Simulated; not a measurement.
Mg under changes of volume

One of the cells (22.547 Å³/atom); the others are scaled copies at fixed shape and fractional positions:

```
Mg
1.0
     3.17683    0.00000    0.00000
    -1.58841    2.75121    0.00000
     0.00000    0.00000   10.31886
Mg
4
Direct
  0.66667 0.33333 0.75000
  0.00000 0.00000 0.50000
  0.33333 0.66667 0.25000
  0.00000 0.00000 0.00000
```

* Program: an electronic-structure code
* Functional: r2SCAN
* Potentials or basis: all-electron LAPW, scalar-relativistic
* Cutoff: 95 eV (chosen from the basis error)
* Basis error allowed: 0.002 eV/atom
* k mesh: 10 × 10 × 3
* Occupations: fermi-dirac, width 0.05 eV
* Spin: no spin polarisation

```tsv
volume (Å³/atom)	energy over the lowest point (meV/atom)	pressure (GPa)
21.194	?	?
21.645	6.01	2.0
22.096	1.77	1.1
22.547	0.00	0.2
22.998	0.43	-0.5
23.449	2.83	-1.2
23.900	7.11	-1.8
```

What does the run at 21.194 Å³/atom give?

Energy over the lowest point 12.98 meV/atom; pressure 3.0 GPa.

Worked out: A Birch-Murnaghan fit of order 3 (a polynomial in V^(-2/3)) to the other rows has its minimum at 22.68 Å³/atom with B0 = V·E''(V) = 38 GPa and B' = 3.8 at fixed shape and positions, which overstates the stiffness. It gives 12.91 meV/atom at 21.194 Å³/atom, against the run's 12.98, and -dE/dV = 3.0 GPa, against 3.0.

Energies are extrapolated to zero smearing.

Cost: 7 timed runs behind this (r2SCAN single point; inputs of 4 atoms) took 2.8 to 3 s of wall time each (median 2.9 s), on 2 threads of Arm Neoverse V2. Launch command: `dft run input.yaml --threads 2 --pin off --max-ram 8192MiB --backend cpu --events-out ev --progress --plain --runs-dir out`. The hosts were shared with other jobs. The program was a development build.
